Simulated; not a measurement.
A first try at a convergence test of the plane-wave cutoff of Pt, space group P6_3/mmc, using the program, Python API.

Script `ecut_pt.py`:
```python
'''Convergence of Pt with the plane-wave cutoff.'''

import dft as az
from tabulate import tabulate

lattice = az.Lattice.of(
    (2.760666, 0.0, 0.0),
    (-1.380333, 2.390807, 0.0),
    (0.0, 0.0, 4.792134),
)
sites = [
    ('Pt', (2 / 3, 1 / 3, 0.75)),
    ('Pt', (1 / 3, 2 / 3, 0.25)),
]
xtal = az.Crystal(lattice=lattice)
for symbol, position in sites:
    xtal = xtal.atom(symbol, position)

calculation = (
    xtal.calculation()
    .functional(az.Functional.R2SCAN)
    .kpoints(4.5, 4, 4)
    .occupations(az.OccupationsMethod.FERMI_DIRAC)
)

rows = []
for value in [250, 300, 350, 400, 450]:
    data = calculation.basis(value).run().report
    rows.append((value, data['free_energy_ev'] / len(data['lattice']['sites']), data['n_iterations'], data['n_pw']))

print(tabulate(rows, headers=['cutoff (eV)', 'F/atom (eV)', 'iterations', 'plane waves'], floatfmt='.4f', tablefmt='github'))

# differences from the last row
for row in rows[:-1]:
    shift = 1000 * (row[1] - rows[-1][1])
    print(f'{row[0]}: {shift:+.2f} meV/atom' + ('  (within 1 meV)' if abs(shift) < 1 else ''))
```

```console
$ python ecut_pt.py
Traceback (most recent call last):
  File "ecut_pt.py", line 22, in <module>
    .kpoints(4.5, 4, 4)
     ~~~~~~~^^^^^^^^^^^
  ...
dft.errors.InputError: .kpoints: mesh[0] is a whole number (an int, never a float), got 4.5
```
(Library frames cut from the traceback.)

Find the fault and give the corrected script.

The fault: a mesh division isn't a whole number. The correction:

```diff
--- before
+++ after
@@ -21,3 +21,3 @@
     .functional(az.Functional.R2SCAN)
-    .kpoints(4.5, 4, 4)
+    .kpoints(density=3.1)
     .occupations(az.OccupationsMethod.FERMI_DIRAC)
```

With that change:

`python ecut_pt.py` gives:
```text
DeckWarning: basis.ecutwfc = 250 eV is below the records' recommended 500 eV, and the density's cutoff is lower with it unless basis.ecutrho_ratio is high enough to keep the records' density cutoff: compare with a run at a higher cutoff
DeckWarning: basis.ecutwfc = 300 eV is below the records' recommended 500 eV, and the density's cutoff is lower with it unless basis.ecutrho_ratio is high enough to keep the records' density cutoff: compare with a run at a higher cutoff
DeckWarning: basis.ecutwfc = 350 eV is below the records' recommended 500 eV, and the density's cutoff is lower with it unless basis.ecutrho_ratio is high enough to keep the records' density cutoff: compare with a run at a higher cutoff
DeckWarning: basis.ecutwfc = 400 eV is below the records' recommended 500 eV, and the density's cutoff is lower with it unless basis.ecutrho_ratio is high enough to keep the records' density cutoff: compare with a run at a higher cutoff
DeckWarning: basis.ecutwfc = 450 eV is below the records' recommended 500 eV, and the density's cutoff is lower with it unless basis.ecutrho_ratio is high enough to keep the records' density cutoff: compare with a run at a higher cutoff
|   cutoff (eV) |   F/atom (eV) |   iterations |   plane waves |
|---------------|---------------|--------------|---------------|
|           250 |   -12535.2324 |            7 |           301 |
|           300 |   -12536.6048 |            6 |           373 |
|           350 |   -12536.7491 |            7 |           513 |
|           400 |   -12536.7585 |            7 |           561 |
|           450 |   -12536.7603 |            7 |           713 |
250: +1527.99 meV/atom
300: +155.51 meV/atom
350: +11.24 meV/atom
400: +1.80 meV/atom
```
(Warnings from the package without file and line.)

Notes:
- The run is spin-unpolarised.
- For a metal this k-point mesh is coarse: on a finer one energies can move by several to tens of meV an atom and pressures by half a GPa or more, differences at one mesh by less.
- Spin-orbit coupling, which matters for elements this heavy, is left out.
- This isn't the structure that Pt takes at ambient conditions.
- Shifts are counted from the last row, which is itself no proven limit.
- Timing: 8.8 s on 1 thread of Arm Neoverse V2, on a shared host, peak memory 0.37 GiB.

(Lines on the test bed's own set-up are left out of the output.)
